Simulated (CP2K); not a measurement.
GeSe:

```
Se Ge
1.0
    10.79000    0.00000    0.00000
     0.00000    3.82000    0.00000
     0.00000    0.00000    4.38000
Se Ge
4 4
Cartesian
  1.5969 0.9550 2.2031
  6.9919 0.9550 4.3669
  3.7981 2.8650 0.0131
  9.1931 2.8650 2.1769
  9.4844 0.9550 0.4643
  4.0894 0.9550 1.7257
  6.7006 2.8650 2.6543
  1.3056 2.8650 3.9157
```

Base run:

- Program: CP2K 2026.2
- Functional: PBEsol
- Potentials or basis: POTENTIAL_UZH Se GTH-PBE-q6, Ge GTH-PBE-q4; DZVP-MOLOPT-PBE-GTH basis
- Density cutoff: 9184 eV
- k mesh: 2 × 5 × 5
- Occupations: fermi-dirac, width 0.05 eV
- Spin: no spin polarisation

Its results: band gap on the k mesh 0.64 eV, direct; pressure 2.4 GPa; largest force 0.354 eV/Å.

Q: After a change of settings the same cell gave: band gap on the k mesh 0.87 eV, direct; pressure 8.5 GPa; largest force 0.281 eV/Å. Which change was it?
A. functional from PBEsol to PBE
B. functional from PBEsol to BLYP
C. functional from PBEsol to HLE16
D. functional from PBEsol to LDA

A: B.

BLYP binds less tightly than PBEsol, so the same cell stands under more pressure.

Caveats: the potentials were made for another functional, which shifts forces and pressure; an odd mesh through Γ misses points on the zone boundary, where band edges often lie; the basis of atomic orbitals isn't converged, which shifts pressures, moduli and gaps.

Run times: 7 timed runs behind this (inputs of 8 atoms) took 20 to 67 s of wall time each (median 23 s), on one thread of Arm Neoverse V2. Launch command: `OMP_NUM_THREADS=1 cp2k.psmp -i gese_charges.inp -o gese_charges.out`. The hosts were shared with other jobs, which can slow a run.
